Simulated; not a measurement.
**How the vibrations of ZnNi change with volume**

The calculation used an electronic-structure code, DFT LDA, scalar-relativistic, plane waves, PAW. Plane waves to 420 eV; Γ-centred k mesh 14×14×14; Fermi-Dirac smearing of 0.15 eV. No spin polarisation. Phonons by linear response, acoustic sum rule imposed.

Equilibrium structure at this level:
```cif
data_structure
_symmetry_space_group_name_H-M 'P 1'
_symmetry_Int_Tables_number 1
_cell_length_a 2.8077
_cell_length_b 2.8077
_cell_length_c 2.8077
_cell_angle_alpha 90.000
_cell_angle_beta 90.000
_cell_angle_gamma 90.000
_cell_volume 22.13
loop_
_atom_site_label
_atom_site_type_symbol
_atom_site_fract_x
_atom_site_fract_y
_atom_site_fract_z
_atom_site_occupancy
Zn1 Zn 0.50000 0.50000 0.50000 1
Ni1 Ni 0.00000 0.00000 0.00000 1
```

In a metal, frequencies depend on the k mesh and the smearing, soft modes most. Spin polarisation was left out, and a magnetic state may lie lower.

Cells at 0.98 and 1.02 times the equilibrium volume were relaxed in shape and atoms as far as symmetry leaves them free; γ = −d ln ν / d ln V, modes matched by rank.

Task: Give the optical frequencies at Γ (cm⁻¹) at the three volumes and the mode Grüneisen parameters.

Result:
```csv
0.98 V,V,1.02 V,γ,degeneracy
270,259,249,2.06,3
```

Task: What pressures hold the two strained cells, and what bulk modulus follows?

Result: 4.05 GPa at 0.98 V and -3.59 GPa at 1.02 V, so B = −dP/d ln V ≈ 191 GPa.

Wall-clock times, where recorded: LDA single point (2 runs, 2 atoms), 2.3 to 2.4 s each; LDA cell relaxation (2 atoms), 13 s; LDA phonon run (3 runs), 28 to 33 s each. They ran on one thread of Arm Neoverse V1 or Arm Neoverse V2. This isn't a like-for-like benchmark. The hosts were shared with other jobs. The program was a development build.
